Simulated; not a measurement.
# RbBH4: pressure against volume

RbBH4, C222, a = 6.088 Å, b = 6.103 Å, c = 4.153 Å. The structure is a COD entry; whether it is the stable form wasn't checked. The program: PBEsol, PAW, 420 eV, Γ-centred 6×6×6 mesh on 6 atoms, Gaussian smearing 0.02 eV; no spin polarisation. Shape and atoms are relaxed at each volume; pressure is positive in compression.

| V (Å³/atom) | P (GPa) |
| --- | --- |
| 12.087 | 1.05 |
| 12.473 | ? |
| 12.858 | -0.01 |
| 13.244 | -0.40 |
| 13.630 | -0.74 |

Q: Take V0 = 12.858 Å³/atom, count pressures from its P0 = -0.01 GPa, fit the third-order Birch–Murnaghan form to the other rows, and predict the missing pressure.

A: With the Eulerian strain f = ½[(V0/V)^(2/3) − 1] and y = (P − P0)/[3f(1 + 2f)^(5/2)], the form is the line y = B0 + 1.5 B0 (B0′ − 4) f. Rows (f, y): 0.02104, 15.15; -0.00976, 13.99; -0.01906, 14.07. Means f = -0.002593, y = 14.403; Σ(Δf)² = 0.0008810, ΣΔfΔy = 0.02610; the slope is their ratio. y = 14.48 + 29.62 f GPa, so B0 = 14.5 GPa and B0′ = 4 + 2 × (29.62)/(3 × 14.48) = 5.36. At V = 12.473, f = 0.01024, y = 14.783 and P = 0.47 GPa. The run gave 0.48 GPa, so the fit is 0.01 GPa too low, within twice the rms miss on the fitted rows (0.006 GPa).

Cost: 5 runs of about 1 core-minutes in all, on Intel Xeon 6975P-C (Granite Rapids) (shared hosts).